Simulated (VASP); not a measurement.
# Relaxation of the cell: plane-wave cutoff (eV) in 8 materials

VASP 6.6.1, relaxation of the cell. Wanted: cell volume within 0.05 %; lattice lengths within 0.03 %; shortest distances from each atom, periodic images included within 0.002 Å.

How a row was found: one setting at a time is tightened, the rest of the input stays as it is, and the loosest value from which all tighter runs agree with the tightest within half of the tolerance is taken.

| Material | Functional | Cell volume: plane-wave cutoff (eV) | Lattice lengths: plane-wave cutoff (eV) | Shortest distances from each atom, periodic images included: plane-wave cutoff (eV) |
|---|---|---|---|---|
| Ir (Fm-3m) | SCAN | 370 | 370 | 370 |
| BP (F-43m) | MS2 | 370 | 370 | 370 |
| BAs (F-43m) | rSCAN | 420 | 420 | 370 |
| Pd (Fm-3m) | PBE+D3(BJ) | 440 | 440 | 440 |
| CdS (P6_3mc) | r2SCAN | 580 | 580 | 480 |
| CdSe (P6_3mc) | SCAN | 580 | > 580 | > 580 |
| SiC (F-43m) | rev-vdW-DF2 | 600 | 600 | 460 |
| BN (F-43m) | LAK | 700 | 600 | 520 |

A ≤ means that even the loosest run tried was enough; a > means that the value before the tightest run was still off, so the need isn't settled.

## The tuned input of one series: BP (F-43m), relaxation of the cell

MS2; PAW potentials P, B (PBE set).

INCAR.step1:
```
SYSTEM = BP
METAGGA = MS2
ISMEAR = 0
SIGMA = 0.03
LWAVE = .FALSE.
LCHARG = .FALSE.
NSW = 80
PREC = Normal
LASPH = .TRUE.
LREAL = .FALSE.
ALGO = Normal
EDIFF = 1E-4
NELM = 120
GGA_COMPAT = .FALSE.
IBRION = 2
ISIF = 3
EDIFFG = -0.05
NELMIN = 4
ENCUT = 370
EFERMI = MIDGAP
LMIXTAU = .TRUE.
POTIM = 0.5
```

INCAR.step2, as INCAR.step1 but for:
```
- NSW = 80
- IBRION = 2
- ISIF = 3
- EDIFFG = -0.05
- NELMIN = 4
- POTIM = 0.5
+ ISIF = 2
```

KPOINTS:
```
Automatic mesh
0
Gamma
  8 8 8
  0 0 0
```

POSCAR.step1:
```
BP
1.0
    0.0000000000      2.2840269280      2.2840269280
    2.2840269280      0.0000000000      2.2840269280
    2.2840269280      2.2840269280      0.0000000000
P B
1 1
Direct
    0.7500000000      0.7500000000      0.7500000000
    0.0000000000      0.0000000000      0.0000000000
```

Commands (each step's output is kept before the next begins):
```
cat potpaw_PBE.64/P/POTCAR potpaw_PBE.64/B/POTCAR > POTCAR
cp INCAR.step1 INCAR
cp POSCAR.step1 POSCAR
mpirun -np 1 vasp_std > vasp.out
cp CONTCAR POSCAR
cp INCAR.step2 INCAR
mpirun -np 1 vasp_std > vasp.out
```

Wall-clock times: PBE+D3(BJ) relaxation, 14 min on one MPI rank; rSCAN relaxation (2 atoms), 25 min on one MPI rank; MS2 relaxation (2 atoms), 36 min on one MPI rank; LAK relaxation (2 atoms), 53 min on one MPI rank; rev-vdW-DF2 relaxation (2 atoms), 68 min on one MPI rank; SCAN relaxation (2 runs), 50 min to 2.9 h each on 2 to 8 MPI ranks; r2SCAN relaxation (4 atoms), 1.9 h on 4 MPI ranks. They ran on various AMD EPYC and Intel Xeon processors. Each time covers all that its run computed. The hosts were shared with other jobs.
